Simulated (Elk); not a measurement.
The system is PbF2 (Fluorocronite).

```
Pb F
1.0
     0.00000    2.96366    2.96366
     2.96366    0.00000    2.96366
     2.96366    2.96366    0.00000
Pb F
1 2
Cartesian
  0.0000 0.0000 0.0000
  4.4455 4.4455 4.4455
  1.4818 1.4818 1.4818
```

Base run:

- Program: Elk 11.2.3 (patched build)
- Functional: TB-mBJ
- Potentials or basis: APW+lo
- rgkmax: 8
- k mesh: 8 × 8 × 8
- Occupations: fermi-dirac, width 0.05 eV
- Spin: no spin polarisation

Its results: band gap on the k mesh 5.83 eV, indirect (least direct gap 5.91 eV).

Problem. The run is repeated on the same cell with these changes: functional from TB-mBJ to PBE; tasks from [0, 21] to [0]. What comes out?

Solution. Band gap on the k mesh 4.42 eV, indirect (least direct gap 4.57 eV).

Caveats: spin-orbit coupling is left out, which as a rule narrows the gap of such compounds by several tenths of an eV; this is a model potential without an energy functional, so only levels have meaning (some runs).

Not every run made on this cell is shown here.

Wall times with 3 atoms in the input: PBE single point, 15 s on 4 threads of Arm Neoverse V1; TB-mBJ band structure, 61 s on 8 threads of AMD EPYC 7R13 (Zen 3). Launch command of the longer: `OMP_NUM_THREADS=8 elk`. The times give a sense of scale, and aren't a controlled comparison. The hosts were shared with other jobs.
